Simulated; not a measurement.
Crystal: InAs.

```
CELL_PARAMETERS angstrom
4.31140 0.00000 0.00000
-2.15570 3.73378 0.00000
0.00000 0.00000 7.08879
ATOMIC_POSITIONS crystal
In 0.33333 0.66667 0.00059
In 0.66667 0.33333 0.50059
As 0.33333 0.66667 0.37491
As 0.66667 0.33333 0.87491
```

Measurements of this composition are mostly on another form, of space group No. 216.

Program: an electronic-structure code. Alike in all runs: task single point; level HSE06 form with a typed share of exact exchange; potentials or basis built-in PAW; no spin polarisation; cell as given; k mesh 4 × 4 × 2; cutoff (eV) 420; smearing fermi-dirac 0.05 eV; the mesh is coarse, so values aren't converged.

Question: Order these runs on this cell by their band gap on the k mesh, lowest first.
A. screening (1/Å) 0.1
B. screening (1/Å) 0.2
C. screening (1/Å) 0.6
D. screening (1/Å) 0.4

Answer: C (metal), D (0.15 eV), B (0.44 eV), A (0.69 eV).

Caveats: all runs use coarse meshes; spin-orbit coupling is left out, which moves the levels of the heavy elements (some runs).

Timing: 4 timed runs behind this (inputs of 4 atoms) took 45 to 58 s of wall time each, on 2 threads of Intel Xeon Platinum 8259CL (Skylake/Cascade Lake). The hosts were shared, and the program was a development build.
